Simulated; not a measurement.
# TaP: equation of state with PBE

TaP:

```
Ta P
1.0
     3.32030    0.00000    0.00000
    -1.66015    2.87547    0.00000
     0.00000    0.00000    3.31201
Ta P
1 1
Direct
  0.66667 0.33333 0.00000
  0.00000 0.00000 0.50000
```

Measurements of this composition are mostly on another form, of space group No. 109.

```json
{
 "Program": "unnamed code",
 "Task": "equation of state",
 "Functional": "PBE",
 "Potentials or basis": "all-electron LAPW, scalar-relativistic",
 "Basis error allowed": "0.0005 eV/atom",
 "k mesh": "9 × 9 × 8",
 "Occupations": "fermi-dirac, width 0.05 eV",
 "Spin": "no spin polarisation"
}
```

```json
{
 "Equilibrium volume": "15.94 Å³/atom",
 "Bulk modulus at fixed shape and positions": "204 GPa",
 "Pressure derivative of the bulk modulus": "4.2"
}
```

Energy against volume, from the lowest point:
| volume (Å³/atom) | energy (meV/atom) |
| --- | --- |
| 14.862 | 51.59 |
| 15.178 | 24.45 |
| 15.494 | 7.59 |
| 15.811 | 0.00 |
| 16.127 | 0.75 |
| 16.443 | 9.03 |
| 16.759 | 24.09 |

All runs of the series together: 2.7 min on 1 thread of Intel(R) Xeon(R) Platinum 8488C (Sapphire Rapids) (shared host).

Caveat: the cell was scaled at fixed shape and fractional positions, which overstates the stiffness of a crystal with free parameters, most of all of layers and chains. The run has no spin-orbit coupling, so splittings on Ta are missing.
